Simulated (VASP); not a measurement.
A run of VASP 6.6.1:

Contents of INCAR:

```
SYSTEM = SiO2
ALGO = Normal
EDIFF = 1E-7
ENCUT = 520
ISIF = 2
ISMEAR = 0
KPAR = 2
LASPH = .True.
LCHARG = .False.
LMIXTAU = .True.
LREAL = .False.
LWAVE = .False.
METAGGA = R2SCAN
NBANDS = 34
NELM = 100
PREC = Accurate
SIGMA = 0.02
```

File KPOINTS:

```
k-points
0
Gamma
  6 6 6
  0 0 0
```

POSCAR

```
SiO2
1.0
    4.9165578074      0.0000000000      0.0000000000
   -2.4582789037      4.2578639604      0.0000000000
    0.0000000000      0.0000000000      5.4316252501
Si O
3 6
Direct
    0.4687982300      0.0000000000      0.6666666667
    0.5312017700      0.5312017700      0.0000000000
    0.0000000000      0.4687982300      0.3333333333
    0.7314397900      0.1445383600      0.4521804000
    0.8554616400      0.5869014300      0.1188470667
    0.4130985700      0.2685602100      0.7855137333
    0.2685602100      0.4130985700      0.2144862667
    0.5869014300      0.8554616400      0.8811529333
    0.1445383600      0.7314397900      0.5478196000
```

KPOINTS_OPT

```
path GMKGALHA,LM,KH
20
line-mode
reciprocal
 0.0000000000  0.0000000000  0.0000000000  G
 0.5000000000  0.0000000000  0.0000000000  M

 0.5000000000  0.0000000000  0.0000000000  M
 0.3333333333  0.3333333333  0.0000000000  K

 0.3333333333  0.3333333333  0.0000000000  K
 0.0000000000  0.0000000000  0.0000000000  G

 0.0000000000  0.0000000000  0.0000000000  G
 0.0000000000  0.0000000000  0.5000000000  A

 0.0000000000  0.0000000000  0.5000000000  A
 0.5000000000  0.0000000000  0.5000000000  L

 0.5000000000  0.0000000000  0.5000000000  L
 0.3333333333  0.3333333333  0.5000000000  H

 0.3333333333  0.3333333333  0.5000000000  H
 0.0000000000  0.0000000000  0.5000000000  A

 0.5000000000  0.0000000000  0.5000000000  L
 0.5000000000  0.0000000000  0.0000000000  M

 0.3333333333  0.3333333333  0.0000000000  K
 0.3333333333  0.3333333333  0.5000000000  H
```

Potentials or basis: VASP PAW PBE potentials, release 64 (Si, O).

The run is started by

```sh
$ cat potpaw_PBE.64/Si/POTCAR potpaw_PBE.64/O/POTCAR > POTCAR
$ mpirun -np 2 vasp_std > vasp.out
```

Hardware: 2 MPI ranks on Intel(R) Xeon(R) 6975P-C (Granite Rapids) (shared host).

Q: Estimate the wall time of this run.

A: Run time: 7 min on 2 MPI ranks on Intel(R) Xeon(R) 6975P-C (Granite Rapids) (shared host), peak memory 0.33 GiB a rank. Counts: scf iterations 78, k points 34.
